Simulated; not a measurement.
# What is wrong with this input? (NbAs₂)

Intended: NbAs₂, PBE, plane waves and PAW. The input:

```yaml
crystal:
  lattice:
    - [4.6785, -1.69115, 0.0]
    - [4.6785, 1.69115, 0.0]
    - [-3.83223, 0.0, 6.78449]
  atoms:
    - { symbol: Nb, position: [0.8444, 0.8444, 0.3044] }
    - { symbol: Nb, position: [0.1556, 0.1556, 0.6956] }
    - { symbol: As, position: [0.0729, 0.2069, 0.0257] }
    - { symbol: As, position: [0.7931, 0.9271, 0.9743] }
    - { symbol: As, position: [0.6068, 0.5828, 0.3928] }
    - { symbol: As, position: [0.4172, 0.3932, 0.6072] }
basis:
  ecutwfc: 420
kpoints:
  mp_grid: { grid: [12, 12, 6] }
hamiltonian:
  xc: pbe
scf:
  occupations: { method: gaussian, width: 0.1 }
  max_iter: 2
  convergence: { accept_max_iter: true }
  initial_density: { chi_scale: 0, normalization: atom }
output:
  forces: true
  stress: true
  eigenvalues: true
```

Command:

```bash
dft run input.yaml --threads 1 --pin off --max-ram 2560MiB --backend cpu --events-out ev --progress --plain --runs-dir out
```

Output, shortened (HF is the Harris–Foulkes energy, dr2 the density residual in eV):

```text
Warning: output.stress: scf.convergence.accept_max_iter lets an SCF close with its threshold on dr2 unmet. What such a close leaves in the stress no threshold then bounds, and a free energy that looks settled does not show it. To mend it, remove scf.convergence.accept_max_iter
Pseudopotential: Nb, paw, valence charge 13, recommended cutoff 420 eV (normal)
Pseudopotential: As, paw, valence charge 15, recommended cutoff 420 eV (normal)
Crystal: 6 atoms, lattice volume = 107.358 Å³
Basis set: ecut = 420 eV, 2119 PW (Γ), exchange–correlation on 72×72×108 points (8 copies of the dense FFT grid, shifted against one another)
Bands: 52, of which v1, the nominal top of the filled ones, is band 43 counted from 1 (42 counted from 0)
Symmetry: 2 space group operations
Space group: C2 (ITA 5), of the structure as read, at distance tolerance 4.8e-5 Å
k-points: 242 of 864 (time reversal used)
Initial density: superposition of atomic densities
SCF iter   1: HF=-28533.714937 eV  Δρ=6.53e-2  dr2=7.12e0
SCF iter   2: F=-28531.668009 eV  HF=-28532.283177 eV  Δρ=2.93e-2  dr2=1.04e0
stopped at the declared iteration budget: scf.max_iter = 2 spent with dr2 = 1.0e0 eV against the standard gate 1.0e-7 eV (scf.convergence.accept_max_iter; the run is reported unconverged — every observable carries the unconverged density's error)
SCF 1 stopped at its iteration budget after 2 iterations (unconverged): F = -28531.668009 eV  dr2 = 1.04e0
SCF stopped at the declared iteration budget after 2 iterations (unconverged)
Free energy (F): -28531.668009 eV
E sigma→0 (E₀):  -28531.666527 eV
Entropy (-TS):   -0.002963 eV (-0.494 meV/atom)
Fermi energy:    14.943541 eV
--- Forces (eV/Å), atoms counted from 1 ---
  atom   1  Nb    -0.09789720     0.68628675     0.37566539
  atom   2  Nb     0.09789720     0.68628675    -0.37566539
  atom   3  As    -0.12258498    -1.03366441    -0.15793656
  atom   4  As     0.12258498    -1.03366441     0.15793656
  atom   5  As     0.07643747     0.34349057    -0.03777015
  atom   6  As    -0.07643747     0.34349057     0.03777015
--- Stress (GPa, compression-positive) ---
        6.813871       0.000000       0.486922
        0.000000       5.623380       0.000000
        0.487053       0.000000       7.827541
  P = ⅓ Tr σ = 6.7549 GPa (67.549 kbar)
```

**Question.** What is wrong, and how is it cured?

**Answer.** The fault is an unconverged density accepted at the iteration limit. The numbers come from a density that isn't self-consistent. The cure is a higher limit and no acceptance.

Fix (which also takes the starting density of the reference run):

```diff
 scf:
-  max_iter: 2
-  convergence: { accept_max_iter: true }
-  initial_density: { chi_scale: 0, normalization: atom }
```

The mended run converges, with a pressure of 4.78 GPa, a largest force of 1.049 eV/Å, no gap.

The mended run took 4.7 min on 1 thread of Intel(R) Xeon(R) Processor @ 2.50GHz (Skylake/Cascade Lake), on a shared host, peak memory 1.1 GiB.